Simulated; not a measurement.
Runs of the program on CuI (Marshite). It takes space group F-43m (No. 216, cubic). The conventional cell has a = 6.063 Å, b = 6.063 Å, c = 6.063 Å, α = 90.00°, β = 90.00°, γ = 90.00°. I (site symmetry -43m) is surrounded by 4 Cu at 2.63 Å. Around Cu (site symmetry -43m) lie 4 I at 2.63 Å.

```tsv
task	level	potentials or basis	spin	U	fixed moment (μB)	cell	cutoff (eV)	smearing	start of the occupations	double counting	hubbard projectors	basis error allowed	other keys	gap on the mesh (eV)	pressure (GPa)
density of states	RPBE+D4+U	all-electron LAPW, point nuclei	off	Cu d U = 4.5 eV	-	volume scaled by 0.8	366	gaussian 0.1 eV	auto	amf	ortho-atomic	0.0005 eV/atom	-	1.94	12.2
band structure	r2SCAN-PBE	all-electron LAPW, point nuclei	collinear, ferromagnetic start	-	-	as given	260	fermi-dirac 0.05 eV	-	-	-	0.002 eV/atom	basis.ecutwfc = 260	1.94	-1.7
dielectric tensor	BLYP+D3(BJ)	all-electron PAW datasets made for the crystal	off	-	-	as given	250	fixed	-	-	-	-	-	1.16	-
density of states	LDA+U	all-electron LAPW, scalar-relativistic	off	Cu d U = 6 eV	-	cell stretched	320	fixed	auto	fll	ortho-atomic	0.002 eV/atom	basis.ecutwfc = 320	1.73	-5.5
band structure	PBEsol+D3(BJ)+U	all-electron LAPW, scalar-relativistic	off	Cu d U = 7 eV	-	as given	305	fixed	auto	fll	ortho-atomic	0.0005 eV/atom	-	(b)	(a)
```

Alike in all rows: k mesh 8 × 8 × 8.

Question: Estimate the missing entries.

Answer: (a) -3.2; (b) 2.05.

Caveats: spin-orbit coupling is left out, which moves the levels of the heavy elements; U is the effective U less J, on atomic orbitals that reach past the spheres (some runs); the starting moments weren't kept (some runs).

A k mesh can miss the band edges, and the runs leave out spin-orbit coupling on I.

The runs don't all hold the same shells in valence.

Runs at the PBE level aren't shown here.

Run times: 5 timed runs behind this (inputs of 2 atoms) took 25 s to 1.9 min of wall time each (median 42 s), on one thread of Intel Xeon Platinum 8259CL (Skylake/Cascade Lake) or Intel Xeon Platinum 8488C (Sapphire Rapids). For example: PBEsol+D3(BJ)+U band structure, 25 s; r2SCAN-PBE band structure, 1.9 min. Launch command: `dft run input.yaml --threads 1 --pin off --max-ram 2560MiB --backend cpu --events-out ev --progress --plain --runs-dir out`. Each time covers all that its run computed. The hosts were shared with other jobs. The program was a development build.
